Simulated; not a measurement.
**O-17 NMR of the central transition in LiVO3**

Cell: a Materials Project structure (computed, not necessarily an observed phase).

```cif
data_LiVO3
_symmetry_space_group_name_H-M 'Cc'
_symmetry_Int_Tables_number 9
_cell_length_a 11.1825
_cell_length_b 9.8899
_cell_length_c 5.6887
_cell_angle_alpha 90.000
_cell_angle_beta 120.031
_cell_angle_gamma 90.000
loop_
_atom_site_label
_atom_site_type_symbol
_atom_site_symmetry_multiplicity
_atom_site_Wyckoff_symbol
_atom_site_fract_x
_atom_site_fract_y
_atom_site_fract_z
Li1 Li 4 a 0.4912 0.8175 0.2411
Li3 Li 4 a 0.4903 0.1852 0.2403
V5 V 4 a 0.7838 0.0940 0.2827
V6 V 4 a 0.1975 0.9062 0.7045
O9 O 4 a 0.6141 0.7412 0.1115
O10 O 4 a 0.3671 0.7416 0.3675
O12 O 4 a 0.3679 0.8839 0.8694
O13 O 4 a 0.1464 0.9928 0.9123
O16 O 4 a 0.6134 0.8839 0.6138
O17 O 4 a 0.8352 0.9986 0.5818
```

One atom of each set is listed; the run and its k-mesh use a cell of 20 atoms with edges of 7.46, 7.46, 5.69 Å.

Level of theory: DFT, r2SCAN, plane waves and PAW, scalar-relativistic, 500 eV cutoff, Γ-centred 4×4×5 k-points, Fermi–Dirac smearing 0.02 eV.

O-17 has I = 5/2 and Q = -25.58 mb (Pyykkö 2018); at 28.2 T its Larmor frequency is ν₀ = 162.8 MHz. Only the quadrupole interaction is simulated: positions count from each site's isotropic chemical shift, and J coupling is left out, as are shift anisotropy and dipolar coupling, which fast spinning averages.

Task: What does the O-17 spectrum (fast magic-angle spinning) show for each site?

Result: 

| site | first shell | C_Q (MHz) | η | P_Q (MHz) | δ_QIS (ppm) | breadth (kHz) |
| --- | --- | --- | --- | --- | --- | --- |
| O9 | 1 V at 1.67 Å, 2 Li at 2.00 Å | 1.59 | 0.12 | 1.59 | -0.572 | 0.206 |
| O10 | 1 V at 1.67 Å, 2 Li at 2.00 Å | 1.59 | 0.11 | 1.59 | -0.574 | 0.207 |
| O12 | 1 V at 1.66 Å, 2 Li at 1.97 Å | 1.69 | 0.03 | 1.69 | -0.650 | 0.229 |
| O13 | 2 V at 1.77 Å, angle 147° | -2.53 | 0.40 | 2.60 | -1.53 | 0.576 |
| O16 | 1 V at 1.66 Å, 2 Li at 1.97 Å | 1.70 | 0.00 | 1.70 | -0.653 | 0.228 |
| O17 | 2 V at 1.77 Å, angle 147° | -2.53 | 0.38 | 2.59 | -1.52 | 0.572 |

δ_QIS = −(ν_Q²/30ν₀²)[I(I+1) − 3/4](1 + η²/3) × 10⁶ ppm with ν_Q = 3|C_Q|/[2I(2I−1)]; it falls as 1/B₀² in ppm, and the breadth as 1/B₀ in kHz.

At O9 and O10 V_zz stands upright on the plane through its three neighbours (within 5°) in each case. At O13 and O17 V_zz runs parallel to the line that joins its two neighbours (within 7°) in each case.

The largest force is 0.6 eV/Å, so the atoms aren't at the calculated equilibrium and relaxing them would move these values.

Run time: the run behind this (20 atoms in its input) needed 4.3 min on one thread of Arm Neoverse V1. Launch command: `dft run input.yaml --threads 1 --pin off --max-ram 2560MiB --backend cpu --events-out ev --progress --plain --runs-dir out`. The host was shared, so the time is rough. The program was a development build.
